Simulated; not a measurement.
Settings compared: ZnF₂

Run with:

```bash
dft run input.yaml --threads 1 --pin off --max-ram 2560MiB --backend cpu --events-out ev --progress --plain --runs-dir out
```

The input file (plane waves):

```yaml
crystal:
  lattice:
    - [4.718635, 0.0, 0.0]
    - [0.0, 4.718635, 0.0]
    - [0.0, 0.0, 3.143015]
  atoms:
    - { symbol: Zn, position: [0.0, 0.0, 0.0] }
    - { symbol: Zn, position: [0.5, 0.5, 0.5] }
    - { symbol: F, position: [0.3024, 0.3024, 0.0] }
    - { symbol: F, position: [0.1976, 0.8024, 0.5] }
    - { symbol: F, position: [0.6976, 0.6976, 0.0] }
    - { symbol: F, position: [0.8024, 0.1976, 0.5] }
  symmetry: { tolerance: 0.0003 }
kpoints:
  mp_grid: { grid: [4, 4, 6], shift: [0, 0, 0] }
magnetization:
  spin_polarized: false
scf:
  occupations: { method: fermi_dirac }
hamiltonian:
  pseudopotentials: { kind: paw }
  xc: pbe
basis:
  ecutwfc: 420
output:
  forces: true
  stress: true
  eigenvalues: true
  write_density: true
  write_potential: true
  elf: true
  volumetric_format: npy
```

Origin of the cell: a database entry, scaled a little.

The smearing width isn't typed, so it takes its default of 0.1 eV.

Output of this run (shortened):

```
SCF iter   1: F=—  HF=-9874.148809 eV  Δρ=8.89e-4  dr2=1.67e-4
SCF iter   2: F=—  HF=-9874.149795 eV  Δρ=4.58e-4  dr2=5.47e-5
SCF iter   3: F=—  HF=-9874.149755 eV  Δρ=2.46e-4  dr2=1.34e-5
SCF iter   4: F=—  HF=-9874.149833 eV  Δρ=6.54e-5  dr2=2.09e-6
SCF iter   5: F=—  HF=-9874.149833 eV  Δρ=3.54e-5  dr2=5.06e-7
SCF iter   6: F=-9874.149833 eV  HF=-9874.149833 eV  Δρ=1.00e-5  dr2=5.02e-8
SCF 1 converged in 6 iterations: F = -9874.149833 eV  dr2 = 5.02e-8
SCF converged after 6 iterations
Free energy (F): -9874.149833 eV
Harris-Foulkes:  -9874.149833 eV  (|F-HF|=7.40e-8)
Internal energy: -9874.149833 eV  (E = F + TS)
E sigma→0 (E₀):  -9874.149833 eV
Fermi energy:    5.528771 eV
--- Per-component energies (eV) ---
  E_band       = -106.969789
  E_kinetic    = 1087.619837
  E_local      = -5782.266265  (includes V_loc(G=0)·N_el)
  E_nonlocal   = 1544.132987
  E_hartree    = 2321.042046
  E_xc         = -588.647500
  E_vxc        = -506.983036  (∫ρ·V_xc dr)
  E_paw        = -4477.778919  (= ΣΔE_a)
  E_vpaw       = -1091.567077  (= ΣTr[D̂ρ^β])
  E_aug_tail   = 0.007421  (compensation charges beyond the density's cutoff)
  E_ewald      = -3978.259440
  E_smearing   = -0.000000  (= −TS)
  Σ components = -9874.149833   (vs F -9874.149833, Δ=0.00e0)
--- Forces (eV/Å), atoms counted from 1 ---
  atom   1  Zn     0.000000    -0.000000    -0.000000
  atom   2  Zn     0.000000    -0.000000    -0.000000
  atom   3  F      0.021627     0.021627    -0.000000
  atom   4  F     -0.021627     0.021627    -0.000000
  atom   5  F     -0.021627    -0.021627     0.000000
  atom   6  F      0.021627    -0.021627     0.000000
  max |Σ_I F_I| component: 1.39e-17 eV/Å
--- Stress (GPa, compression-positive) ---
        4.666329       0.000000       0.000000
        0.000000       4.666329       0.000000
        0.000000       0.000000       5.017437
  P = ⅓ Tr σ = 4.7834 GPa (47.834 kbar)
```

The same input was run again with these changes:

1. `basis.ecutrho_ratio` default → 9
2. `scf.eigensolver.kind` default → davidson; `scf.mixing.preconditioner` default → local_kerker
3. `scf.mixing.algorithm` default → broyden; `scf.mixing.beta` default → 0.3
4. `total_charge` default → -4; `scf.max_iter` default → 80

| run | end | SCF iterations | P (GPa) | max force component (eV/Å) | moment (μB) | ΔE(σ→0) (meV/atom) |
| --- | --- | --- | --- | --- | --- | --- |
| base | converged | 6 | 4.78 | 0.022 | – | 0 |
| 1 | converged | 6 | 4.78 | 0.022 | – | 0.00 |
| 2 | converged | 6 | 4.78 | 0.022 | – | 0.00 |
| 3 | converged | 6 | 4.78 | 0.022 | – | 0.00 |
| 4 | converged | 10 | – | 0.530 | – | – |

Energies are compared only where functional, datasets, charge and starting cell are the same.

Not properties of the system: run 4 (a charge that the system can't hold).

Run 4: charged cell with a uniform background, whose pressure depends on convention; the k mesh is coarse if the cell is a metal.

The base run took 2.9 s of wall time on 1 CPU thread(s) of a shared host, from the program's own first density.
